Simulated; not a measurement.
An 8-atom cell of Li2O2 (P6_3/mmc) from a materials database, relaxed with r2SCAN in a PAW code: the symmetry is P6_3/mmc (No. 194, hexagonal); conventional cell a = 3.112 Å, c = 7.595 Å, 7.96 Å³ an atom. Around Li lie 6 O at 2.12 Å; around Li lie 6 O at 1.95 Å; around O lie 1 O at 1.53 Å and 6 Li at 1.95–2.12 Å. The primitive cell holds 8 atoms in 63.70 Å³. No spin polarisation and no zero-point or thermal motion.

Computed values: HSE06 (6×6×2) gives a least gap of 4.44 eV, with the direct gap within 0.05 eV of it. PBEsol's static dielectric constant, on its own cell and averaged over directions, is 9.4.

What is the density?
The cell holds 4 Li, 4 O: M = 4×6.940 + 4×15.999 = 91.76 u in V = 63.70 Å³. ρ = 1.66054 × M/V = 1.66054 × 91.76/63.70 = 2.392 g/cm³, for the static r2SCAN lattice.

At what wavelength does absorption set in by HSE06, excitons left aside?
λ = 1239.84 eV nm/E: 279 nm for the least gap. That lies in the ultraviolet, so by this gap the crystal is transparent to visible light.

As a gate dielectric 2.5 nm thick, what equivalent oxide thickness and capacitance would it have, with 3.9 for amorphous SiO₂?
EOT = t × 3.9/κ = 2.5 × 3.9/9.4 = 1.04 nm; C/A = ε₀κ/t = 8.854 × 9.4/2.5 = 33.3 fF/µm². This takes the ideal crystal's mean κ, without interface layers; the tensor is anisotropic (7.8, 7.8, 12.5), so an oriented film differs.

The meshes of the hybrids are coarse, so their gaps aren't converged to the digits shown.

Wall time of the runs: PBE band structure (8 atoms), 1.6 s; PBEsol relaxation (8 atoms), 8 s; PBE relaxation (8 atoms), 9.5 s; r2SCAN relaxation (8 atoms), 12 s; HSE06 single point (8 atoms), 18 s; PBEsol phonon run, 40 s. They ran on 4 threads of Intel Xeon Platinum 8488C (Sapphire Rapids). Each time covers all that its run computed. The hosts were shared with other jobs. The program was a development build.
